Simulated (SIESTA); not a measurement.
# NiPt: equation of state with PBEsol

Crystal: NiPt.

```
Pt Ni
1.0
     2.70994    0.00000    0.00000
     0.00000    2.70994    0.00000
     0.00000    0.00000    3.57832
Pt Ni
1 1
Direct
  0.00000 0.00000 0.00000
  0.50000 0.50000 0.50000
```

The cell comes from a database or a generator and needn't be the stable form of this composition.

```json
{
  "Program": "SIESTA 5.4.2",
  "Task": "equation of state",
  "Functional": "PBEsol",
  "Potentials or basis": "PseudoDojo 0.4 standard (PBEsol files)",
  "Basis": "DZP (energy shift 0.003 Ry; two zetas on semicore shells)",
  "Grid cutoff": "800 Ry",
  "Energy shift": "0.003 Ry",
  "k mesh": "8 × 8 × 6",
  "Occupations": "fermi-dirac, width 0.05 eV",
  "Spin": "collinear spin, ferromagnetic start",
  "Starting moments": "[0.0, 1.0] μB"
}
```

```yaml
Equilibrium_volume: 12.91 Å³/atom
Bulk_modulus_at_fixed_shape_and_positions: 264 GPa
Pressure_derivative_of_the_bulk_modulus: "6.1 (rough: it moves with the points fitted)"
```

Energy against volume, from the lowest point:
```csv
volume (Å³/atom),energy (meV/atom)
12.351,22.53
12.614,6.30
12.876,0.00
13.139,3.20
13.402,14.07
13.665,31.48
13.928,54.92
```

All runs of the series together: 10 min on 1 thread of Arm Neoverse V2 (shared host).

Caveat: short orbitals over semicore shells can move pressures by several GPa; the cell was scaled at fixed shape and fractional positions, which overstates the stiffness of a crystal with free parameters, most of all of layers and chains; the basis of atomic orbitals isn't converged, which shifts pressures, moduli and gaps. Spin-orbit coupling is left out, which matters for the levels of Pt.
